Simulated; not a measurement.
# SnGeSe2: input, output and frames of a trajectory

Method: DFT PBEsol, scalar-relativistic, plane waves, PAW. Cutoff 420 eV, shifted (0.5, 0.5, 0.0 steps) 2×2×1 k-points, Fermi–Dirac smearing of 0.02 eV. The mesh is coarse. No spin polarisation.

16 atoms, starting at 1.00 times the perfect crystal's volume (space group Pmc2_1, the cell as given, not relaxed at this level); Langevin thermostat at 200 K (friction 0.02 fs⁻¹), fixed cell; 34 steps of 1.5 fs. The run is short and not equilibrated.

The run converged.

It took 68 s on 4 threads of Intel(R) Xeon(R) Platinum 8559C (Emerald Rapids), with other jobs on the host, peak memory 1.1 GiB.

Command:
```bash
dft run input.yaml --threads 4 --pin off --max-ram 5120MiB --backend cpu --events-out ev --progress --plain --runs-dir out
```

Input:
```yaml
crystal:
  lattice:
    - [-3.95963426, -4.67704212, 0.0]
    - [-3.95963426, 4.67704212, 0.0]
    - [0.0, 0.0, -11.37081754]
  atoms:
    - { symbol: Sn, position: [0.066973735, 0.433026265, 0.61664621] }
    - { symbol: Sn, position: [0.566973735, 0.933026265, 0.61664621] }
    - { symbol: Sn, position: [0.933026265, 0.566973735, 0.11664621] }
    - { symbol: Sn, position: [0.433026265, 0.066973735, 0.11664621] }
    - { symbol: Ge, position: [0.438533445, 0.561466555, 0.37253984] }
    - { symbol: Ge, position: [0.938533445, 0.061466555, 0.37253984] }
    - { symbol: Ge, position: [0.061466555, 0.938533445, 0.87253984] }
    - { symbol: Ge, position: [0.561466555, 0.438533445, 0.87253984] }
    - { symbol: Se, position: [0.382036815, 0.617963185, 0.15442345] }
    - { symbol: Se, position: [0.882036815, 0.117963185, 0.15442345] }
    - { symbol: Se, position: [0.117963185, 0.882036815, 0.65442345] }
    - { symbol: Se, position: [0.617963185, 0.382036815, 0.65442345] }
    - { symbol: Se, position: [0.133183305, 0.366816695, 0.85639049] }
    - { symbol: Se, position: [0.633183305, 0.866816695, 0.85639049] }
    - { symbol: Se, position: [0.866816695, 0.633183305, 0.35639049] }
    - { symbol: Se, position: [0.366816695, 0.133183305, 0.35639049] }
basis:
  ecutwfc: 420
kpoints:
  mp_grid: { grid: [2, 2, 1], shift: [0.5, 0.5, 0.0] }
hamiltonian:
  xc: pbesol
scf:
  occupations: { method: fermi_dirac, width: 0.02 }
  lower_state_search: "off"
  convergence: { dr2_threshold: 1.0e-07 }
output:
  forces: true
  stress: true
md:
  timestep: 1.5
  n_steps: 34
  ensemble: nvt_langevin
  temperature: 200.0
  initial_velocities: maxwell_boltzmann
  seed: 70139
  friction: 0.02
```

Output (its end):
```
...
md step    34: t =    51.00 fs T =   167.7 K  F+E_penalty+E_count = -84211.56120088 eV  E_kin = 0.346741 eV  P_inst = -1.6306 GPa (5 SCF iters)
SCF converged after 5 iterations
Free energy (F): -84211.561201 eV
Harris-Foulkes:  -84211.561201 eV  (|F-HF|=4.13e-8)
Internal energy: -84211.561201 eV  (E = F + TS)
E sigma→0 (E₀):  -84211.561201 eV
Fermi energy:    8.328242 eV
--- Per-component energies (eV) ---
  E_band       = -4161.744581
  E_kinetic    = 2123.021765
  E_local      = -33246.773852  (includes V_loc(G=0)·N_el)
  E_nonlocal   = -3201.570285
  E_hartree    = 16232.447279
  E_xc         = -2641.362671
  E_vxc        = -1426.210436  (∫ρ·V_xc dr)
  E_paw        = -39088.591245  (= ΣΔE_a)
  E_vpaw       = -875.108584  (= ΣTr[D̂ρ^β])
  E_aug_tail   = -0.003640  (compensation charges beyond the density's cutoff)
  E_ewald      = -24401.607260
  E_core_change = 12.878707  (= ΣΔE_core)
  E_smearing   = -0.000000  (= −TS)
  E_closure    = -0.000000  (closes the sum)
  Σ components = -84211.561201   (vs F -84211.561201, Δ=0.00e0)
--- Forces (eV/Å), atoms counted from 1 ---
  atom   1  Sn     0.10835943    -0.35286955    -0.15052978
  atom   2  Sn     0.13100536    -0.30363364     0.11709600
  atom   3  Sn    -0.01086514     0.21512773    -0.20817129
  atom   4  Sn    -0.07623872     0.17068251    -0.37750100
  atom   5  Ge    -0.19670792     0.04433517     0.19175223
  atom   6  Ge     0.04560287     0.31484473     0.01342795
  atom   7  Ge    -0.04007476    -0.01654441     0.26389935
  atom   8  Ge     0.17111993    -0.16453579     0.31585266
  atom   9  Se     0.16983412    -0.13704678     0.30389120
  atom  10  Se    -0.03489022    -0.36731972     0.23296136
  atom  11  Se    -0.15090810     0.42135608     0.10735287
  atom  12  Se    -0.08736962     0.28286838     0.00861063
  atom  13  Se    -0.03675291    -0.07025479    -0.17130019
  atom  14  Se    -0.07027934     0.09960299    -0.56293508
  atom  15  Se     0.00519769    -0.10338685    -0.15117495
  atom  16  Se     0.07298043    -0.03321994     0.06678689
  max |Σ_I F_I| component: 1.89e-5 eV/Å
--- Stress (GPa, compression-positive) ---
       -1.766974      -0.362041       0.088110
       -0.362041      -4.659159       0.025024
        0.088110       0.025025       1.270452
  P = ⅓ Tr σ = -1.7186 GPa (-17.186 kbar)
--- MD trajectory: 34 steps, t = 0.0 → 51.0 fs ---
  final state: T = 167.7 K   F+E_penalty+E_count = -84211.56120088 eV   E_kin = 0.346741 eV
```

Frames along the run (Å, eV/Å; dE is the potential energy from the first frame):

```xyz
16
Lattice="-3.960 -4.677 0.000 -3.960 4.677 0.000 0.000 0.000 -11.371" Properties=species:S:1:pos:R:3:forces:R:3 pbc="T T T" time_fs=0.00 dE_eV=0.0000 T_K=188
Sn   -1.980    1.712   -7.012    0.000   -0.246   -0.048
Sn   -5.939    1.712   -7.012    0.000   -0.246   -0.048
Sn   -5.939   -1.712   -1.326    0.000    0.246   -0.048
Sn   -1.980   -1.712   -1.326    0.000    0.246   -0.048
Ge   -3.960    0.575   -4.236    0.000    0.072    0.028
Ge   -3.960   -4.102   -4.236    0.000    0.072    0.028
Ge   -3.960    4.102   -9.921    0.000   -0.072    0.028
Ge   -3.960   -0.575   -9.921    0.000   -0.072    0.028
Se   -3.960    1.103   -1.756    0.000   -0.225    0.507
Se   -3.960   -3.574   -1.756    0.000   -0.225    0.507
Se   -3.960    3.574   -7.441    0.000    0.225    0.507
Se   -3.960   -1.103   -7.441    0.000    0.225    0.507
Se   -1.980    1.093   -9.738    0.000   -0.018   -0.486
Se   -5.939    1.093   -9.738    0.000   -0.018   -0.486
Se   -5.939   -1.093   -4.052    0.000    0.018   -0.486
Se   -1.980   -1.093   -4.052    0.000    0.018   -0.486
16
Lattice="-3.960 -4.677 0.000 -3.960 4.677 0.000 0.000 0.000 -11.371" Properties=species:S:1:pos:R:3:forces:R:3 pbc="T T T" time_fs=4.50 dE_eV=-0.0071 T_K=152
Sn   -1.982    1.709   -7.011    0.001   -0.235   -0.059
Sn   -5.946    1.716   -7.016    0.010   -0.270   -0.041
Sn   -5.943   -1.715   -1.323    0.025    0.215   -0.093
Sn   -1.980   -1.715   -1.321    0.006    0.251   -0.070
Ge   -3.950    0.576   -4.235   -0.009    0.100    0.012
Ge   -3.959   -4.111   -4.228    0.014    0.114   -0.063
Ge   -3.966    4.097   -9.925    0.016   -0.036    0.062
Ge   -3.967   -0.571   -9.911    0.045   -0.073   -0.030
Se   -3.964    1.097   -1.756    0.031   -0.206    0.516
Se   -3.948   -3.576   -1.762   -0.062   -0.217    0.584
Se   -3.965    3.573   -7.440    0.017    0.236    0.476
Se   -3.960   -1.099   -7.439   -0.017    0.236    0.546
Se   -1.974    1.104   -9.744   -0.023   -0.053   -0.475
Se   -5.937    1.094   -9.744   -0.039   -0.025   -0.474
Se   -5.926   -1.085   -4.062   -0.027   -0.033   -0.436
Se   -1.980   -1.095   -4.053    0.011   -0.003   -0.454
16
Lattice="-3.960 -4.677 0.000 -3.960 4.677 0.000 0.000 0.000 -11.371" Properties=species:S:1:pos:R:3:forces:R:3 pbc="T T T" time_fs=9.00 dE_eV=-0.0117 T_K=151
Sn   -1.981    1.708   -7.014   -0.004   -0.225   -0.051
Sn   -5.955    1.719   -7.020    0.030   -0.299   -0.028
Sn   -5.946   -1.719   -1.323    0.047    0.193   -0.130
Sn   -1.977   -1.716   -1.315    0.001    0.248   -0.097
Ge   -3.940    0.578   -4.235   -0.020    0.123   -0.002
Ge   -3.960   -4.119   -4.222    0.039    0.154   -0.127
Ge   -3.973    4.094   -9.928    0.034   -0.009    0.093
Ge   -3.974   -0.565   -9.902    0.084   -0.078   -0.057
Se   -3.968    1.090   -1.758    0.059   -0.188    0.528
Se   -3.937   -3.580   -1.766   -0.109   -0.205    0.635
Se   -3.970    3.571   -7.438    0.039    0.247    0.444
Se   -3.957   -1.093   -7.434   -0.047    0.254    0.551
Se   -1.967    1.116   -9.749   -0.046   -0.083   -0.482
Se   -5.937    1.095   -9.749   -0.068   -0.028   -0.468
Se   -5.914   -1.078   -4.071   -0.053   -0.076   -0.395
Se   -1.978   -1.097   -4.055    0.012   -0.027   -0.417
16
Lattice="-3.960 -4.677 0.000 -3.960 4.677 0.000 0.000 0.000 -11.371" Properties=species:S:1:pos:R:3:forces:R:3 pbc="T T T" time_fs=12.00 dE_eV=-0.0166 T_K=138
Sn   -1.980    1.709   -7.015   -0.003   -0.223   -0.052
Sn   -5.960    1.722   -7.022    0.051   -0.321   -0.026
Sn   -5.947   -1.721   -1.323    0.059    0.185   -0.151
Sn   -1.974   -1.715   -1.313   -0.007    0.244   -0.111
Ge   -3.934    0.579   -4.235   -0.027    0.137    0.000
Ge   -3.960   -4.126   -4.219    0.050    0.186   -0.160
Ge   -3.977    4.093   -9.928    0.039    0.003    0.107
Ge   -3.979   -0.559   -9.898    0.108   -0.088   -0.066
Se   -3.970    1.087   -1.757    0.071   -0.183    0.522
Se   -3.932   -3.582   -1.766   -0.124   -0.202    0.656
Se   -3.973    3.569   -7.436    0.048    0.260    0.425
Se   -3.953   -1.089   -7.430   -0.079    0.271    0.544
Se   -1.966    1.124   -9.753   -0.051   -0.095   -0.476
Se   -5.939    1.097   -9.753   -0.083   -0.026   -0.451
Se   -5.907   -1.075   -4.078   -0.065   -0.102   -0.365
Se   -1.978   -1.098   -4.057    0.014   -0.045   -0.396
16
Lattice="-3.960 -4.677 0.000 -3.960 4.677 0.000 0.000 0.000 -11.371" Properties=species:S:1:pos:R:3:forces:R:3 pbc="T T T" time_fs=16.50 dE_eV=-0.0239 T_K=124
Sn   -1.981    1.713   -7.018    0.014   -0.235   -0.042
Sn   -5.968    1.722   -7.024    0.073   -0.351   -0.027
Sn   -5.949   -1.725   -1.323    0.075    0.185   -0.174
Sn   -1.971   -1.714   -1.310   -0.017    0.239   -0.126
Ge   -3.925    0.584   -4.231   -0.036    0.149   -0.006
Ge   -3.958   -4.139   -4.213    0.064    0.247   -0.201
Ge   -3.981    4.093   -9.926    0.043    0.012    0.107
Ge   -3.986   -0.554   -9.890    0.141   -0.103   -0.088
Se   -3.971    1.082   -1.753    0.081   -0.180    0.519
Se   -3.928   -3.582   -1.765   -0.136   -0.209    0.669
Se   -3.975    3.564   -7.433    0.047    0.295    0.406
Se   -3.946   -1.084   -7.422   -0.119    0.295    0.539
Se   -1.966    1.132   -9.758   -0.051   -0.106   -0.467
Se   -5.939    1.100   -9.760   -0.108   -0.021   -0.419
Se   -5.896   -1.070   -4.088   -0.076   -0.141   -0.319
Se   -1.976   -1.099   -4.058    0.006   -0.076   -0.370
16
Lattice="-3.960 -4.677 0.000 -3.960 4.677 0.000 0.000 0.000 -11.371" Properties=species:S:1:pos:R:3:forces:R:3 pbc="T T T" time_fs=21.00 dE_eV=-0.0361 T_K=110
Sn   -1.985    1.717   -7.022    0.043   -0.256   -0.030
Sn   -5.973    1.723   -7.026    0.088   -0.373   -0.023
Sn   -5.952   -1.729   -1.326    0.086    0.186   -0.196
Sn   -1.968   -1.711   -1.306   -0.018    0.220   -0.149
Ge   -3.917    0.590   -4.227   -0.049    0.151   -0.010
Ge   -3.958   -4.150   -4.207    0.082    0.304   -0.232
Ge   -3.980    4.093   -9.927    0.030    0.024    0.121
Ge   -3.989   -0.551   -9.884    0.155   -0.112   -0.068
Se   -3.971    1.072   -1.748    0.073   -0.159    0.523
Se   -3.925   -3.580   -1.761   -0.138   -0.221    0.669
Se   -3.975    3.560   -7.431    0.027    0.329    0.375
Se   -3.943   -1.079   -7.411   -0.147    0.318    0.493
Se   -1.966    1.139   -9.764   -0.040   -0.119   -0.461
Se   -5.942    1.102   -9.765   -0.107   -0.017   -0.400
Se   -5.886   -1.067   -4.100   -0.087   -0.169   -0.274
Se   -1.975   -1.099   -4.061    0.003   -0.107   -0.339
16
Lattice="-3.960 -4.677 0.000 -3.960 4.677 0.000 0.000 0.000 -11.371" Properties=species:S:1:pos:R:3:forces:R:3 pbc="T T T" time_fs=25.50 dE_eV=-0.0545 T_K=102
Sn   -1.988    1.722   -7.025    0.063   -0.282   -0.023
Sn   -5.979    1.724   -7.029    0.113   -0.387   -0.015
Sn   -5.952   -1.731   -1.328    0.089    0.183   -0.216
Sn   -1.966   -1.708   -1.303   -0.014    0.223   -0.184
Ge   -3.910    0.596   -4.226   -0.068    0.142    0.004
Ge   -3.957   -4.155   -4.203    0.090    0.336   -0.234
Ge   -3.982    4.093   -9.928    0.029    0.027    0.140
Ge   -3.990   -0.547   -9.881    0.156   -0.120   -0.028
Se   -3.974    1.066   -1.743    0.088   -0.153    0.507
Se   -3.919   -3.577   -1.754   -0.163   -0.245    0.642
Se   -3.973    3.558   -7.427   -0.007    0.353    0.339
Se   -3.942   -1.076   -7.398   -0.161    0.348    0.426
Se   -1.966    1.143   -9.770   -0.038   -0.121   -0.444
Se   -5.945    1.103   -9.768   -0.100   -0.009   -0.396
Se   -5.883   -1.067   -4.110   -0.082   -0.175   -0.235
Se   -1.975   -1.100   -4.070    0.004   -0.119   -0.281
16
Lattice="-3.960 -4.677 0.000 -3.960 4.677 0.000 0.000 0.000 -11.371" Properties=species:S:1:pos:R:3:forces:R:3 pbc="T T T" time_fs=30.00 dE_eV=-0.0780 T_K=135
Sn   -1.989    1.728   -7.026    0.072   -0.312   -0.036
Sn   -5.982    1.722   -7.034    0.119   -0.375   -0.006
Sn   -5.953   -1.731   -1.330    0.077    0.180   -0.231
Sn   -1.962   -1.703   -1.301   -0.030    0.221   -0.224
Ge   -3.907    0.599   -4.226   -0.076    0.137    0.028
Ge   -3.956   -4.160   -4.201    0.097    0.363   -0.189
Ge   -3.984    4.093   -9.929    0.029    0.031    0.151
Ge   -3.992   -0.543   -9.879    0.169   -0.133    0.018
Se   -3.981    1.062   -1.737    0.118   -0.154    0.478
Se   -3.919   -3.574   -1.740   -0.158   -0.269    0.569
Se   -3.969    3.557   -7.424   -0.047    0.372    0.312
Se   -3.944   -1.071   -7.385   -0.138    0.361    0.356
Se   -1.966    1.148   -9.779   -0.040   -0.127   -0.401
Se   -5.946    1.103   -9.770   -0.107    0.007   -0.402
Se   -5.880   -1.069   -4.120   -0.084   -0.178   -0.205
Se   -1.974   -1.104   -4.081   -0.001   -0.124   -0.218
16
Lattice="-3.960 -4.677 0.000 -3.960 4.677 0.000 0.000 0.000 -11.371" Properties=species:S:1:pos:R:3:forces:R:3 pbc="T T T" time_fs=34.50 dE_eV=-0.1047 T_K=172
Sn   -1.989    1.734   -7.027    0.087   -0.343   -0.061
Sn   -5.984    1.719   -7.038    0.118   -0.358    0.005
Sn   -5.952   -1.729   -1.336    0.054    0.180   -0.222
Sn   -1.958   -1.696   -1.299   -0.043    0.211   -0.264
Ge   -3.902    0.600   -4.229   -0.102    0.126    0.073
Ge   -3.956   -4.161   -4.195    0.091    0.371   -0.144
Ge   -3.983    4.096   -9.929    0.022    0.022    0.163
Ge   -3.993   -0.540   -9.879    0.183   -0.143    0.089
Se   -3.987    1.058   -1.731    0.145   -0.147    0.433
Se   -3.921   -3.570   -1.723   -0.143   -0.294    0.494
Se   -3.966    3.554   -7.420   -0.090    0.400    0.278
Se   -3.947   -1.063   -7.369   -0.112    0.361    0.269
Se   -1.965    1.154   -9.790   -0.043   -0.129   -0.340
Se   -5.946    1.102   -9.771   -0.112    0.030   -0.412
Se   -5.882   -1.071   -4.123   -0.070   -0.171   -0.208
Se   -1.977   -1.109   -4.094    0.016   -0.116   -0.154
16
Lattice="-3.960 -4.677 0.000 -3.960 4.677 0.000 0.000 0.000 -11.371" Properties=species:S:1:pos:R:3:forces:R:3 pbc="T T T" time_fs=39.00 dE_eV=-0.1292 T_K=174
Sn   -1.992    1.740   -7.026    0.120   -0.369   -0.083
Sn   -5.988    1.716   -7.045    0.121   -0.345    0.027
Sn   -5.954   -1.727   -1.341    0.043    0.182   -0.217
Sn   -1.955   -1.690   -1.300   -0.054    0.207   -0.293
Ge   -3.898    0.600   -4.231   -0.130    0.118    0.122
Ge   -3.958   -4.159   -4.188    0.082    0.370   -0.103
Ge   -3.977    4.098   -9.927   -0.003    0.002    0.169
Ge   -3.998   -0.536   -9.880    0.206   -0.163    0.156
Se   -3.992    1.055   -1.721    0.160   -0.149    0.376
Se   -3.924   -3.568   -1.705   -0.131   -0.313    0.425
Se   -3.963    3.550   -7.412   -0.134    0.433    0.240
Se   -3.947   -1.053   -7.353   -0.108    0.349    0.186
Se   -1.965    1.153   -9.800   -0.040   -0.115   -0.286
Se   -5.947    1.100   -9.771   -0.114    0.066   -0.428
Se   -5.887   -1.072   -4.129   -0.052   -0.164   -0.195
Se   -1.982   -1.114   -4.106    0.037   -0.110   -0.097
16
Lattice="-3.960 -4.677 0.000 -3.960 4.677 0.000 0.000 0.000 -11.371" Properties=species:S:1:pos:R:3:forces:R:3 pbc="T T T" time_fs=42.00 dE_eV=-0.1441 T_K=188
Sn   -1.994    1.745   -7.024    0.134   -0.372   -0.103
Sn   -5.992    1.715   -7.049    0.123   -0.332    0.050
Sn   -5.954   -1.727   -1.343    0.024    0.185   -0.218
Sn   -1.955   -1.686   -1.301   -0.063    0.203   -0.316
Ge   -3.894    0.601   -4.232   -0.151    0.107    0.142
Ge   -3.957   -4.158   -4.184    0.071    0.362   -0.076
Ge   -3.975    4.098   -9.925   -0.012   -0.010    0.177
Ge   -3.999   -0.535   -9.881    0.209   -0.168    0.200
Se   -3.997    1.053   -1.717    0.173   -0.150    0.352
Se   -3.928   -3.568   -1.693   -0.110   -0.325    0.379
Se   -3.964    3.550   -7.407   -0.151    0.440    0.215
Se   -3.947   -1.044   -7.344   -0.111    0.331    0.135
Se   -1.964    1.149   -9.807   -0.044   -0.097   -0.248
Se   -5.949    1.100   -9.768   -0.108    0.078   -0.457
Se   -5.891   -1.074   -4.134   -0.036   -0.152   -0.180
Se   -1.984   -1.118   -4.116    0.050   -0.099   -0.052
16
Lattice="-3.960 -4.677 0.000 -3.960 4.677 0.000 0.000 0.000 -11.371" Properties=species:S:1:pos:R:3:forces:R:3 pbc="T T T" time_fs=46.50 dE_eV=-0.1634 T_K=178
Sn   -1.993    1.750   -7.021    0.134   -0.364   -0.129
Sn   -5.998    1.714   -7.054    0.126   -0.313    0.079
Sn   -5.957   -1.727   -1.348    0.007    0.202   -0.212
Sn   -1.956   -1.681   -1.301   -0.075    0.189   -0.347
Ge   -3.887    0.605   -4.232   -0.177    0.077    0.164
Ge   -3.956   -4.154   -4.178    0.056    0.342   -0.035
Ge   -3.972    4.095   -9.924   -0.025   -0.012    0.213
Ge   -3.996   -0.534   -9.883    0.196   -0.160    0.269
Se   -4.002    1.050   -1.712    0.175   -0.150    0.328
Se   -3.938   -3.566   -1.674   -0.070   -0.346    0.309
Se   -3.966    3.554   -7.397   -0.160    0.432    0.168
Se   -3.949   -1.029   -7.330   -0.103    0.301    0.063
Se   -1.963    1.147   -9.814   -0.044   -0.086   -0.208
Se   -5.952    1.099   -9.763   -0.091    0.085   -0.505
Se   -5.895   -1.078   -4.140   -0.014   -0.127   -0.166
Se   -1.985   -1.125   -4.128    0.062   -0.069    0.008
16
Lattice="-3.960 -4.677 0.000 -3.960 4.677 0.000 0.000 0.000 -11.371" Properties=species:S:1:pos:R:3:forces:R:3 pbc="T T T" time_fs=51.00 dE_eV=-0.1758 T_K=168
Sn   -1.988    1.755   -7.019    0.108   -0.353   -0.151
Sn   -6.003    1.714   -7.059    0.131   -0.304    0.117
Sn   -5.961   -1.727   -1.354   -0.011    0.215   -0.208
Sn   -1.957   -1.676   -1.302   -0.076    0.171   -0.378
Ge   -3.882    0.608   -4.234   -0.197    0.044    0.192
Ge   -3.957   -4.150   -4.173    0.046    0.315    0.013
Ge   -3.966    4.091   -9.925   -0.040   -0.017    0.264
Ge   -3.988   -0.531   -9.885    0.171   -0.165    0.316
Se   -4.005    1.043   -1.706    0.170   -0.137    0.304
Se   -3.946   -3.565   -1.655   -0.035   -0.367    0.233
Se   -3.970    3.556   -7.385   -0.151    0.421    0.107
Se   -3.951   -1.018   -7.321   -0.087    0.283    0.009
Se   -1.961    1.145   -9.820   -0.037   -0.070   -0.171
Se   -5.954    1.094   -9.756   -0.070    0.100   -0.563
Se   -5.900   -1.080   -4.147    0.005   -0.103   -0.151
Se   -1.987   -1.134   -4.141    0.073   -0.033    0.067
```